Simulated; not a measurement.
**SrAlSiH (P3m1): equation of state with a fit from a Python script**

Where is the equilibrium volume of SrAlSiH (P3m1), and how stiff is it? A script is to give an equation of state with a fit; the system is SrAlSiH (P3m1).

Computed with an electronic-structure code, driven from Python. Level of theory: DFT PBEsol, plane waves, PAW.

### Step 1. The system

The structure is trigonal, space group P3m1 (No. 156). Conventional cell: a = 4.229 Å, b = 4.229 Å, c = 4.965 Å, α = 90.00°, β = 90.00°, γ = 120.00°. Sr (site symmetry 3m) has 3 H at 2.50 Å as nearest neighbours. Around Al (site symmetry 3m) lie 1 H at 1.75 Å and 3 Si at 2.49 Å. Si (site symmetry 3m) is surrounded by 3 Al at 2.49 Å. Around H (site symmetry 3m) lie 1 Al at 1.75 Å and 3 Sr at 2.50 Å.

The script holds or builds the structure itself.

### Step 2. The code

sralsih.py

```python
'''Bulk modulus of SrAlSiH from an E(V) curve.'''

import dft as az
from ase.eos import EquationOfState
from ase.units import GPa
import numpy as np

vectors0 = np.array([
    [4.229391, 0.0, 0.0],
    [-2.114695, 3.66276, 0.0],
    [0.0, 0.0, 4.964784],
])
sites = [
    ('Sr', (0.0, 0.0, 0.000185)),
    ('Al', (2 / 3, 1 / 3, 0.460426)),
    ('Si', (1 / 3, 2 / 3, 0.554735)),
    ('H', (2 / 3, 1 / 3, 0.107654)),
]


def on_lattice(cell):
    crystal = az.Crystal(lattice=az.Lattice.of(cell))
    for symbol, position in sites:
        crystal = crystal.atom(symbol, position)
    return crystal

# scale the volume, keep shape and fractions
volumes, energies = [], []
for scale in np.linspace(0.9, 1.1, 9):
    cell = vectors0 * scale ** (1 / 3)
    model = (
        on_lattice(cell).calculation()
        .functional('pbesol')
        .occupations('Fixed')
        .basis(500)
        .kpoints(6, 6, 4)
    )
    r = model.run(threads=1, backend='cpu').report
    volumes.append(abs(np.linalg.det(cell)) / len(sites))
    energies.append(r['free_energy_ev'] / len(sites))
    print(f'V = {volumes[-1]:8.4f} A^3/atom  F = {energies[-1]:.5f} eV/atom')

eos = EquationOfState(volumes, energies, eos='vinet')
v0, e0, bulk = eos.fit()
print(f'V0 = {v0:.4f} A^3/atom, E0 = {e0:.5f} eV/atom, B = {bulk / GPa:.1f} GPa')
eos.plot('eos.png')
```

### Step 3. Launch

The run is started by

```
$ python sralsih.py
```

The log of the run:

```text
V =  17.3049 A^3/atom  F = -1163.91285 eV/atom
V =  17.7856 A^3/atom  F = -1163.92581 eV/atom
V =  18.2663 A^3/atom  F = -1163.93265 eV/atom
V =  18.7470 A^3/atom  F = -1163.93410 eV/atom
V =  19.2277 A^3/atom  F = -1163.93083 eV/atom
V =  19.7084 A^3/atom  F = -1163.92342 eV/atom
V =  20.1891 A^3/atom  F = -1163.91236 eV/atom
V =  20.6697 A^3/atom  F = -1163.89811 eV/atom
V =  21.1504 A^3/atom  F = -1163.88106 eV/atom
V0 = 18.6457 A^3/atom, E0 = -1163.93421 eV/atom, B = 62.7 GPa
```

Wall time 6.8 s (1 thread of AMD EPYC 9R45 (Zen 5), shared host); peak memory 0.46 GiB.

### Step 4. The engine's runs

From the records of these 9 runs:

```csv
run,volume (Å³/atom),energy from run 4 (meV/atom),gap on the mesh (eV),SCF cycles,CPU time (s)
1,17.305,21.25,0.55,6,0.6
2,17.786,8.29,0.55,6,0.55
3,18.266,1.46,0.55,6,0.57
4,18.747,0.00,0.56,7,0.59
5,19.228,3.27,0.56,7,0.6
6,19.708,10.69,0.56,6,0.59
7,20.189,21.74,0.57,6,0.6
8,20.670,35.99,0.57,6,0.6
9,21.150,53.04,0.57,6,0.61
```

### Step 5. Summary of results

```
                      quantity           value
                 runs compared               9
               range of energy  53.04 meV/atom
lowest point, volume (Å³/atom)          18.747
      equilibrium volume (fit)   18.65 Å³/atom
            bulk modulus (fit)          63 GPa
```

In words: From that minimum the energy rises by 21.4 meV an atom on the compressed side and 53.1 meV on the expanded side. What to keep in mind:
- Shape and fractional positions are held along the curve, so the bulk modulus is an upper value where they are free to relax, by a factor of two or more in layered or hydrogen-bonded cells.
- For a gap this small the mesh is coarse, and bands can meet between its points.
- The structure comes from a database of computed cells and needn't be a stable or known phase.
